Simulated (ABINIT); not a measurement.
Runs of ABINIT 10.8.3 (patched build) on BaO. Symmetry: Fm-3m, No. 225, cubic system. The conventional cell has a = 5.500 Å, b = 5.500 Å, c = 5.500 Å, α = 90.00°, β = 90.00°, γ = 90.00°. Ba (site symmetry m-3m) is surrounded by 6 O at 2.75 Å. O (site symmetry m-3m) is surrounded by 6 Ba at 2.75 Å. 

| task | level | potentials or basis | cutoff (eV) | fine-grid cutoff | gap on the mesh (eV) | pressure (GPa) |
| --- | --- | --- | --- | --- | --- | --- |
| band structure | LDA | JTH PAW LDA v2.0 | 626 | 1224.51 eV | (a) | -1.5 |
| band structure | r2SCAN | JTH PAW PBE v2.0 | 762 | 1360.57 eV | 2.24 | 3.2 |
| band structure | PBEsol | JTH PAW PBE v2.0 | 626 | 1224.51 eV | (c) | 1.0 |
| single point | PBE | JTH PAW PBE v2.0 | 626 | 1224.51 eV | 1.92 | (b) |

Alike in all rows: no spin polarisation; cell as given; k mesh 8 × 8 × 8; smearing fermi-dirac 0.05 eV.

**Question.** Fill in the values left out.

**Answer.** (a) 1.78; (b) 4.4; (c) 1.81.

Caveats: this set's barium file shifts pressures by 1.5 GPa and gaps by 0.1 eV against other sets; spin-orbit coupling is left out, which moves the levels of the heavy elements; the PAW data sets were made with another functional, which shifts forces and pressure a little (some runs).

A k mesh can miss the band edges, and the runs leave out spin-orbit coupling on Ba.

Wall-clock times with 2 atoms in the input: PBE single point, 20 s; LDA band structure, 56 s; PBEsol band structure, 64 s; r2SCAN band structure, 5 min. They ran on one thread of Arm Neoverse V1. Launch command: `abinit run.abi > log 2>&1`. This isn't a like-for-like benchmark. The hosts were shared with other jobs.
